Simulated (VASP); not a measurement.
Runs of VASP 6.6.1 on GeSe. It takes space group Fm-3m (No. 225, cubic). Conventional cell: a = 5.585 Å, b = 5.585 Å, c = 5.585 Å, α = 90.00°, β = 90.00°, γ = 90.00°. Around Ge (site symmetry m-3m) lie 6 Se at 2.79 Å. Se (site symmetry m-3m) is surrounded by 6 Ge at 2.79 Å. Measurements of this composition are mostly on another form, of space group No. 62.

| task | cell | cutoff (eV) | gap on the mesh (eV) | pressure (GPa) |
| --- | --- | --- | --- | --- |
| single point | Fm-3m, 21.78 Å³/atom | 520 | 0.20 | 0.0 |
| single point | Fm-3m, 22.43 Å³/atom | 520 | 0.10 | (a) |
| relaxation of cell and atoms | relaxed | 600 | 0.20 | 0.0 |
| single point | Fm-3m, 19.82 Å³/atom | 520 | 0.41 | 7.3 |

Alike in all rows: level PBE+D3(BJ); potentials or basis VASP PAW PBE potentials, release 64 (Ge_d, Se); no spin polarisation; k mesh 12 × 12 × 12; smearing gaussian 0.01 eV.

Task: Fill in the values left out.

Result: (a) -1.7.

A k mesh can miss the band edges, and the runs leave out spin-orbit coupling on Ge, Se.

Wall times with 2 atoms in the input: PBE+D3(BJ) single point (3 runs), 25 to 30 s each; PBE+D3(BJ) cell relaxation, 65 s. They ran on one MPI rank of Intel Xeon Platinum 8559C (Emerald Rapids). Launch command: `mpirun -np 1 vasp_std > vasp.out`. Each time covers all that its run computed. The hosts were shared, so the times are rough.
